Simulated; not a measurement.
# LaCo₂As₂: all-electron results

```
CELL_PARAMETERS angstrom
-2.02220 2.02220 5.26000
2.02220 -2.02220 5.26000
2.02220 2.02220 -5.26000
ATOMIC_POSITIONS crystal
La 0.00000 0.00000 0.00000
Co 0.75000 0.25000 0.50000
Co 0.25000 0.75000 0.50000
As 0.36199 0.36199 0.00000
As 0.63801 0.63801 0.00000
```

Atoms are numbered in the order listed.

Structure: COD 4002066, as refined from experiment and not relaxed.

The magnetic state is the one reached from the start moments; no search over orders was made, so it needn't be the ground state.

No spin–orbit coupling, which matters for the heavy atoms here.

Levels of theory: DFT, PBE, all-electron LAPW, scalar-relativistic; DFT, PBE, PAW with the program's default frozen-core files, scalar-relativistic; DFT, PBE, all-electron PAW with datasets made for the crystal, scalar-relativistic.

For LAPW: a Γ-centred 12×12×12 k mesh, Fermi–Dirac smearing of 0.08 eV, basis error target 0.5 meV/atom, spin-polarised from start moments Co2 2, Co3 2 μB. PAW takes a cutoff of 420 eV at this cell. The crystal-made all-electron datasets (AE datasets) take a cutoff of 340 eV at this cell. The runs share mesh, smearing and spin set-up. Values come from LAPW unless marked.

```yaml
Löwdin_charges_with_0.48_e_of_the_cell_spilling_out_of_the_atomic_basis_so_their_sizes_and_signs_hang_on_that_basis: La1 0.02, Co2 0.50, As4 -0.27 e
Volume_per_atom: 17.21 Å³
```

(1) Predict this quantity. Moments in the spheres.

(2) Stress xx, yy, zz (compression positive): what does the calculation give?

(3) Pressure at this cell: what does the calculation give?

(4) Predict this quantity. Moment of the cell.

(5) Predict this quantity. Bader charges (from the PAW run).

(6) Predict this quantity. Largest force.

(7) Predict this quantity. Contact hyperfine fields (crystal-made datasets).

(8) Predict this quantity. Density of states at the Fermi level (0.2 eV bin).

(9) Band gap: what does the calculation give?

Results:

(1) La1 0.01, Co2 0.80, As4 0.01 μB.

(2) 1.47, 1.47, 1.16 GPa.

(3) 1.37 GPa.

(4) 1.63 μB.

(5) La1 +1.43, Co2 -0.03, As4 -0.69 e.

(6) 0.083 eV/Å on As4.

(7) La1 -5.1, Co2 -0.5, As4 9.0 T, core polarisation included, positive along the moment of the spin-up electrons.

(8) 2.94 states/eV per cell.

(9) none: bands cross the Fermi level, a metal.

Run times: 3 timed runs behind this (inputs of 5 atoms) needed 98 s to 6.4 min of wall time each, on 2 threads of Intel Xeon 6975P-C (Granite Rapids). Launch command: `dft run input.yaml --threads 2 --pin off --max-ram 10240MiB --backend cpu --events-out ev --progress --plain --runs-dir out`. The hosts were shared with other jobs. The program was a development build.
